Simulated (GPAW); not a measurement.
# SiC (Moissanite 3C) (F-43m) in GPAW: further runs

One crystal, SiC (Moissanite 3C), is run at these levels: BLYP+D3(BJ), BLYP+D4, PBE; tasks: relaxation of cell and atoms, single point.

Everything below comes from runs of GPAW 26.7.0. Logs are shortened: lines on timing, memory, paths and dates and some standing lists are left out, and cuts for length are marked. The log counts tension as positive stress, the text compression.

**The experiment to reproduce.**

“Insight into the structural, elastic and electronic properties of a new orthorhombic 6O-SiC polytype”, 2020, pmc:7200658 quotes, for a bulk crystal of SiC: band gap 2.4 eV (indirect).

The runs below are set against these values where they give the same quantity.

### 1 Starting point

Symmetry: F-43m, No. 216, cubic system. Conventional cell: a = 4.358 Å, b = 4.358 Å, c = 4.358 Å, α = 90.00°, β = 90.00°, γ = 90.00°. Si (site symmetry -43m) has 4 C at 1.89 Å as nearest neighbours. Around C (site symmetry -43m) lie 4 Si at 1.89 Å.

### 2 Relaxation of cell and atoms, BLYP+D3(BJ), target pressure -1 GPa, at which the enthalpy is minimised

run.py reads:

```python
from ase.calculators.mixing import SumCalculator
from ase.filters import FrechetCellFilter
from ase.io import read, write
from ase.optimize import LBFGS
from ase.units import GPa
from dftd3.ase import DFTD3
from gpaw import GPAW, PW, setup_paths

setup_paths.insert(0, '.')

atoms = read('SiC.xyz')

calc = GPAW(mode=PW(800),
            xc='BLYP',
            kpts={'size': (10, 10, 10), 'gamma': True},
            occupations={'name': 'fermi-dirac', 'width': 0.05},
            nbands=11,
            convergence={'density': 1e-05, 'forces': 0.0001},
            eigensolver='davidson',
            maxiter=150,
            txt='gpaw.txt')
atoms.calc = SumCalculator([calc, DFTD3(method='blyp', damping='d3bj')])
opt = LBFGS(FrechetCellFilter(atoms, scalar_pressure=-1 * GPa), trajectory='relax.traj', logfile='-')
done = opt.run(fmax=0.02, steps=100)
calc.write('gs.gpw')
write('result.traj', atoms)
print('Converged:', done)
print('Cell:', atoms.cell.cellpar().round(4))
print('Volume:', round(atoms.get_volume(), 4))
print(atoms.get_scaled_positions().round(5))
```

SiC.xyz reads:

```xyz
2
Lattice="0.0000000000 2.1790000000 2.1790000000 2.1790000000 0.0000000000 2.1790000000 2.1790000000 2.1790000000 0.0000000000" Properties=species:S:1:pos:R:3 pbc="T T T"
Si     0.0000000000      0.0000000000      0.0000000000
C      3.2685000000      3.2685000000      3.2685000000
```

Potentials or basis: PAW data sets generated in the run's folder for this functional, pw.

Launch:

```console
$ gpaw-setup -f BLYP C Si
$ OMP_NUM_THREADS=1 python run.py
```

gpaw.txt:

```text
__  _  _
 | _ |_)|_||  |
 |__||  | ||/\| - 26.7.0

Input parameters:
  mode=PW(ecut=800.0),
  convergence={'density': 1e-05, 'forces': 0.0001},
  eigensolver=Davidson(niter=2),
  kpts=MonkhorstPack(size=(10, 10, 10), gamma=True),
  maxiter=150,
  nbands=11,
  occupations=Occupations(name='fermi-dirac', width=0.05),
  xc=XC(name='BLYP')

Diagonalizing LCAO Hamiltonian
Converting LCAO to pw mode

                 C

       Si

Atoms  # Å, Bohr magnetons
|   | symbol |        x |        y |        z |    initial magnetic moments |
|---|--------|----------|----------|----------|-----------------------------|
| 0 |     Si | 0.000000 | 0.000000 | 0.000000 | ( 0.0000,  0.0000,  0.0000) |
| 1 |      C | 3.268500 | 3.268500 | 3.268500 | ( 0.0000,  0.0000,  0.0000) |

Unit cell  # Å
| periodic |        x |        y |        z |  lengths |    angles |
|----------|----------|----------|----------|----------|-----------|
|      yes | 0.000000 | 2.179000 | 2.179000 | 3.081571 | 60.000000 |
|      yes | 2.179000 | 0.000000 | 2.179000 | 3.081571 | 60.000000 |
|      yes | 2.179000 | 2.179000 | 0.000000 | 3.081571 | 60.000000 |

Number of symmetries: 24
Symmetry operations  # r_c * U_cc + t_c -> r_c
|    | kind |            matrix            |
|----|------|------------------------------|
|  0 |  E   |  1, 0, 0,  0, 1, 0,  0, 0, 1 |
|  1 |  σ   |  1, 0, 0,  0, 0, 1,  0, 1, 0 |
|  2 |  σ   |  1, 0,-1,  0, 1,-1,  0, 0,-1 |
|  3 |  C3  |  1, 0,-1,  0, 0,-1,  0, 1,-1 |
|  4 |  C3  |  1,-1, 0,  0,-1, 1,  0,-1, 0 |
|  5 |  σ   |  1,-1, 0,  0,-1, 0,  0,-1, 1 |
|  6 |  σ   |  0, 1, 0,  1, 0, 0,  0, 0, 1 |
|  7 |  C3  |  0, 1, 0,  0, 0, 1,  1, 0, 0 |
|  8 |  C2  |  0, 1,-1,  1, 0,-1,  0, 0,-1 |
|  9 |  S4  |  0, 1,-1,  0, 0,-1,  1, 0,-1 |
| 10 |  C3  |  0, 0, 1,  1, 0, 0,  0, 1, 0 |
| 11 |  σ   |  0, 0, 1,  0, 1, 0,  1, 0, 0 |
| 12 |  S4  |  0, 0,-1,  1, 0,-1,  0, 1,-1 |
| 13 |  C3  |  0, 0,-1,  0, 1,-1,  1, 0,-1 |
| 14 |  S4  |  0,-1, 1,  1,-1, 0,  0,-1, 0 |
| 15 |  C2  |  0,-1, 1,  0,-1, 0,  1,-1, 0 |
| 16 |  C3  |  0,-1, 0,  1,-1, 0,  0,-1, 1 |
| 17 |  S4  |  0,-1, 0,  0,-1, 1,  1,-1, 0 |
| 18 |  S4  | -1, 1, 0, -1, 0, 1, -1, 0, 0 |
| 19 |  C3  | -1, 1, 0, -1, 0, 0, -1, 0, 1 |
| 20 |  C3  | -1, 0, 1, -1, 1, 0, -1, 0, 0 |
| 21 |  S4  | -1, 0, 1, -1, 0, 0, -1, 1, 0 |
| 22 |  σ   | -1, 0, 0, -1, 1, 0, -1, 0, 1 |
| 23 |  C2  | -1, 0, 0, -1, 0, 1, -1, 1, 0 |

BZ-sampling:
  Number of BZ points: 1000
  Number of IBZ points: 47

  Monkhorst-Pack size: [10, 10, 10]
  Monkhorst-Pack shift: [0.05, 0.05, 0.05]

K-points  # in reciprocal-cell coordinates
|     |                                coordinates |     weight |
|-----|--------------------------------------------|------------|
|   0 | (  0.00000000,   0.00000000,   0.00000000) | 0.00100000 |
|   1 | (  0.10000000,   0.10000000,   0.00000000) | 0.00600000 |
|   2 | (  0.10000000,   0.10000000,   0.10000000) | 0.00800000 |
|   3 | (  0.20000000,   0.10000000,   0.10000000) | 0.01200000 |
|   4 | (  0.20000000,   0.20000000,   0.00000000) | 0.00600000 |
|   5 | (  0.20000000,   0.20000000,   0.10000000) | 0.02400000 |
|   6 | (  0.20000000,   0.20000000,   0.20000000) | 0.00800000 |
|   7 | (  0.30000000,   0.20000000,   0.10000000) | 0.02400000 |
|   8 | (  0.30000000,   0.20000000,   0.20000000) | 0.02400000 |
|   9 | (  0.30000000,   0.30000000,   0.00000000) | 0.00600000 |
| ... |                                            |            |
|  46 | (  0.50000000,   0.50000000,   0.50000000) | 0.00400000 |

Plane wave coefficients: 1090
Cutoff: 800.0 eV

Spin-components: 1 (collinear spins)
Bands:           11
Projectors:      10
Spin-degeneracy: 2
Datatype:        complex128

Parallelization:
  kpt:    1
  domain: 1
  band:   1

Density:
  Valence electrons: 8.0
  Components: 1
  Grid points: [21 21 21]
  Charge: 0.0  # |e|

Potential:
  Grid points: [21 21 21]

species:
  Si:
    name:    Silicon
    Z:       14.0
    valence: 4
    core:    10
    charge:  0.0  # [|e|]
    compensation charges:
      type: gauss
      rc: 0.33  # [Å]
      lmax: 2
    cutoffs:
      filter: 1.86  # [Å]
      core: 2.06  # [Å]
    projectors
    | kind |    occ | energy [eV] | rcut [Å] |
    |------|--------|-------------|----------|
    |   3s |  2.000 |     -10.683 |    1.058 |
    |   3p |  2.000 |      -3.928 |    1.058 |
    |    s |        |      16.528 |    1.058 |
    |    p |        |      23.284 |    1.058 |
    |    d |        |       0.000 |    1.058 |

    Using partial waves for Si as LCAO basis

  C:
    name:    Carbon
    Z:       6.0
    valence: 4
    core:    2
    charge:  0.0  # [|e|]
    compensation charges:
      type: gauss
      rc: 0.20  # [Å]
      lmax: 2
    cutoffs:
      filter: 1.14  # [Å]
      core: 1.14  # [Å]
    projectors
    | kind |    occ | energy [eV] | rcut [Å] |
    |------|--------|-------------|----------|
    |   2s |  2.000 |     -13.611 |    0.635 |
    |   2p |  2.000 |      -5.237 |    0.635 |
    |    s |        |      13.600 |    0.635 |
    |    p |        |      21.974 |    0.635 |
    |    d |        |       0.000 |    0.635 |

    Using partial waves for C as LCAO basis

Reference energy: -8919.839942  # eV

eigensolver:
  Davidson
  Converge bands: occupied
  niter=2

density mixing:
  MSR1-Mixer
  Pratt-step length: 0.05
  Maximum mixing coefficient: 0.75
  Old densities: 10
  SVD Regularization: 0.005
  Good broyden scale: 1.0
  Trust region scale: 1.0
  Backstep threshold: 4.0
  History deletion threshold: 6.0
  Fourier metric: weight=20.0, sigma=0.015

occupation numbers:
  Fermi-Dirac:
    width: 0.0500  # eV

poisson solver:
  ecut: 6400.0  # eV

xc functional:
  name: BLYP with 2 nearest neighbor stencil

convergence criteria:
- Maximum integral of absolute [dens]ity change: 1e-05 electrons / valence electron
- Maximum change in the atomic [forces] across last 2 cycles: 0.0001 eV/Ang OR
Maximum error relative to the maximum force is below inf
- Maximum [total energy] change in last 3 cyles: 0.0005 eV / valence electron
- Maximum integral of absolute [eigenst]ate change: 4e-08 eV^2 / valence electron
maximum number of iterations: 150

SCF iterations
|iter     | |      energy | eigst |  dens |force |
|---------|-|-------------|-------|-------|------|
|iter:   1| |  -15.447561 | -0.09 |       |      |
|iter:   2| |  -14.997064 | -2.13 | -0.53 |      |
|iter:   3| |  -13.510051 | -0.81 | -0.57 |      |
|iter:   4| |  -13.516875 | -2.72 | -1.29 |      |
|iter:   5| |  -13.521321 | -3.44 | -1.65 |      |
|iter:   6| |  -13.521374 | -4.87 | -2.62 |      |
|iter:   7| |  -13.521382c| -6.21 | -3.13 |      |
|iter:   8| |  -13.521382c| -7.87c| -3.98 |      |
|iter:   9| |  -13.521382c| -8.94c| -4.69 |      |
|iter:  10| |  -13.521382c|-10.56c| -5.57c|      |
|iter:  11| |  -13.521382c|-11.91c| -6.20c|-15.87c|

Converged in 11 steps
Energy contributions relative to reference atoms: (reference = -8919.839942)

Energy contributions:
  Kinetic:          17.568079
  Coulomb:         -14.517669
  Zero:             -0.005207
  External:          0.000000
  Xc:              -16.566584
  Entropy:          -0.000000
  Spinorbit:         0.000000
  ----------------------------
  Free energy:     -13.521382
  Extrapolated:    -13.521382

dipole moment: (-8.144075, -8.144075, -8.144075)  # |e|*Ang

Fermi level: 9.513
Eigenvalues  # (at kpt = [0.000, 0.000, 0.000])
| band index |      eig [eV] | occ [0-2] |
|------------|---------------|-----------|
|          0 |        -6.623 |     2.000 |
|          1 |         8.644 |     2.000 |
|          2 |         8.644 |     2.000 |
|          3 |         8.644 |     2.000 |
|          4 |        15.120 |     0.000 |
|          5 |        16.051 |     0.000 |
|          6 |        16.051 |     0.000 |
|          7 |        16.051 |     0.000 |
|          8 |        23.326 |     0.000 |
|          9 |        23.366 |     0.000 |
|         10 |        25.396 |     0.000 |

Gap: 1.698 eV
Transition (v -> c):
  (s=0, k=0, n=3, [0.00, 0.00, 0.00]) -> (s=0, k=41, n=4, [0.50, 0.50, 0.00])
Direct/indirect transitions are different
Direct gap: 4.817 eV
Transition at: (s=0, k=41, n=3, [0.50, 0.50, 0.00])

Stress tensor  # eV/Ang^3
|         x |         y |         z |
|-----------|-----------|-----------|
| -0.054439 | -0.000000 | -0.000000 |
| -0.000000 | -0.054439 | -0.000000 |
| -0.000000 | -0.000000 | -0.054439 |

Forces  # eV/Ang
|        x |       y |       z |
|----------|---------|---------|
| -0.00000 | 0.00000 | 0.00000 |  # Si   0
|  0.00000 | 0.00000 | 0.00000 |  # C    1

# Writing to gs.gpw (mode='')
```

Wall time 11 s (1 thread of Intel Xeon Platinum 8488C (Sapphire Rapids), shared host); peak memory 0.15 GiB.

What came out:

```
Free energy                : -14.8117 eV
Pressure after relaxing    : -1.2 GPa
Band gap on the k mesh     : 1.70 eV, indirect (least direct gap 4.82 eV)
Dispersion energy per atom : -0.645 eV
```

Final structure:
```xyz
2
Lattice="0.0000 2.1790 2.1790 2.1790 0.0000 2.1790 2.1790 2.1790 0.0000" Properties=species:S:1:pos:R:3 pbc="T T T"
Si    0.0000    0.0000    0.0000
C     3.2685    3.2685    3.2685
```

Caveat: the relaxation stopped at its first step, so nothing moved; the real-space grid changes only in steps as the cell moves.

### 3 Relaxation of cell and atoms, BLYP+D4

run.py reads:

```python
from ase import Atoms
from ase.calculators.mixing import SumCalculator
from ase.filters import FrechetCellFilter
from ase.io import write
from ase.optimize import BFGS
from dftd4.ase import DFTD4
from gpaw import GPAW, PW, setup_paths

setup_paths.insert(0, '.')

atoms = Atoms(['Si', 'C'],
              cell=[[0.0, 2.179, 2.179],
                    [2.179, 0.0, 2.179],
                    [2.179, 2.179, 0.0]],
              scaled_positions=[[0.0, 0.0, 0.0],
                                [0.75, 0.75, 0.75]],
              pbc=True)

calc = GPAW(mode=PW(800),
            xc='BLYP',
            kpts={'size': (10, 10, 10), 'gamma': True},
            occupations={'name': 'fermi-dirac', 'width': 0.05},
            nbands=11,
            convergence={'density': 1e-05, 'forces': 0.0001},
            eigensolver='davidson',
            maxiter=150,
            txt='gpaw.txt')
atoms.calc = SumCalculator([calc, DFTD4(method='blyp')])
opt = BFGS(FrechetCellFilter(atoms), trajectory='relax.traj', logfile='-')
done = opt.run(fmax=0.02, steps=40)
calc.write('gs.gpw')
write('result.traj', atoms)
print('Converged:', done)
print('Cell:', atoms.cell.cellpar().round(4))
print('Volume:', round(atoms.get_volume(), 4))
print(atoms.get_scaled_positions().round(5))
```

Potentials or basis: PAW data sets generated in the run's folder for this functional, pw.

Launch:

```console
$ gpaw-setup -f BLYP C Si
$ OMP_NUM_THREADS=1 python run.py
```

It took 13 s on 1 thread of Intel Xeon Platinum 8488C (Sapphire Rapids), shared host; peak memory 0.15 GiB.

The run converged. Its results:

* Free energy: -14.8030 eV
* Pressure after relaxing: 0.0 GPa
* Band gap on the k mesh: 1.70 eV, indirect (least direct gap 4.82 eV)
* Dispersion energy per atom: -0.641 eV

Final structure:
```
Si C
1.0
     0.00000    2.17900    2.17900
     2.17900    0.00000    2.17900
     2.17900    2.17900    0.00000
Si C
1 1
Direct
  0.00000 0.00000 0.00000
  0.75000 0.75000 0.75000
```

Levels at points of the mesh, in eV from the valence-band top:
```
           k point  band 2  band 3  band 4  band 5  band 6  band 7
(0.00, 0.00, 0.00)    0.00    0.00    0.00    6.48    7.41    7.41
(0.50, 0.50, 0.00)   -7.71   -3.12   -3.12    1.70    4.53   14.08
(0.50, 0.50, 0.50)   -8.37   -1.04   -1.04    5.57    7.40    7.40
```

Caveat: the relaxation stopped at its first step, so nothing moved; the real-space grid changes only in steps as the cell moves. As with any semilocal functional, this BLYP gap is likely too small.

(Continued in part 2 of 2.)
